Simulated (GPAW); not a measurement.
# MnAu in GPAW: convergence with plane-wave cutoff (eV)

The system is MnAu.

```xyz
2
Lattice="3.2078 0.0000 0.0000 0.0000 3.2078 0.0000 0.0000 0.0000 3.2078" Properties=species:S:1:pos:R:3 pbc="T T T"
Au    0.0000    0.0000    0.0000
Mn    1.6039    1.6039    1.6039
```

The cell comes from a database or a generator and needn't be the stable form of this composition.

| Property | Result |
| --- | --- |
| Program | GPAW 26.7.0 |
| Task | convergence study |
| Functional | r2SCAN |
| Potentials or basis | GPAW PAW data sets (gpaw-data 1.2.1) |
| Cutoff | 200 eV |
| Basis | pw |
| k mesh | 6 × 6 × 6 |
| Occupations | fermi-dirac, width 0.05 eV |
| Spin | collinear spin, ferromagnetic start |
| Starting moments | [0.0, 4.0] μB |

These are the settings of the first run; the series varies plane-wave cutoff (eV), with any setting tied to it.

Hardware: 1 thread of Arm Neoverse V1, on a shared host.

```tsv
plane-wave cutoff (eV)	energy less the tightest run, at zero smearing (meV/atom)	pressure (GPa)	largest site moment (μB)	SCF cycles	CPU time (s)	peak memory (GiB)
200	597.42	-12.85	4.11	13	26	0.3
250	240.32	-3.70	4.09	13	27	0.31
300	93.88	0.03	4.09	13	34	0.31
350	52.27	2.20	4.10	13	35	0.31
400	39.36	2.41	4.10	13	40	0.32
500	17.05	2.67	4.10	13	79	0.33
600	12.98	3.06	4.10	13	69	0.35
800	4.18	2.84	4.10	13	130	0.36
1000	0.00	3.06	4.10	13	160	0.39
```

Against the tightest run, the largest site moment stays within 0.02 μB from 200 on. Not settled before the last step: the energy (to 1 meV/atom), the pressure (to 0.1 GPa). The tightest run that finished is the yardstick and may itself not be fully converged.

Caveat, for the tightest run too: with these Cu and Au data sets, volumes or pressures lay over 1.5 % or 2 GPa off other programs in two to four cells of ten; the PAW data sets were made with another functional, which shifts forces and pressure a little. Spin-orbit coupling is left out, which matters for the levels of Au.
